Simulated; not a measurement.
**V2O5 — coordination and V-51 quadrupole coupling**

Cell: a Materials Project structure (computed, not necessarily an observed phase), taken as it stands.

Space group Pnma (No. 62); a = 7.7956, b = 6.4912, c = 7.5237 Å.

```csv
site,Wyckoff,site symmetry,x,y,z
V1,4c,.m.,0.1691,0.2500,0.7404
V5,4c,.m.,0.1191,0.7500,0.6227
O9,4c,.m.,0.0555,0.2500,0.5120
O10,4c,.m.,0.1359,0.7500,0.1729
O11,8d,1,0.1205,0.5316,0.7519
O13,4c,.m.,0.2051,0.2500,0.9845
```

One atom of each set is listed.

Level of theory: DFT, PBE, plane waves and PAW, scalar-relativistic, 420 eV cutoff, Γ-centred 3×4×3 k-points, Fermi–Dirac smearing 0.02 eV.

Q(V-51) = -52.00 mb.

(1) Order the V environments from the weakest to the strongest quadrupole coupling.
A. V1: 5 O at 1.60–1.93 Å
B. V5: 4 O at 1.70–1.72 Å

Results:

(1) A (1.98 MHz, η = 0.86), B (2.72 MHz, η = 0.70).

Like point charges on the first shell alone (each adding as 1/d³) would put V1 above V5: the covalent part of each bond and the atoms beyond the first shell count as well.

The largest force is 0.5 eV/Å, so the atoms aren't at the calculated equilibrium and relaxing them would move these values.

Run time: the run behind this (28 atoms in its input) took 53 s on one thread of Intel Xeon Platinum 8488C (Sapphire Rapids). The command was `dft run input.yaml --threads 1 --pin off --max-ram 2560MiB --backend cpu --events-out ev --progress --plain --runs-dir out`. The host was shared, and the program was a development build.
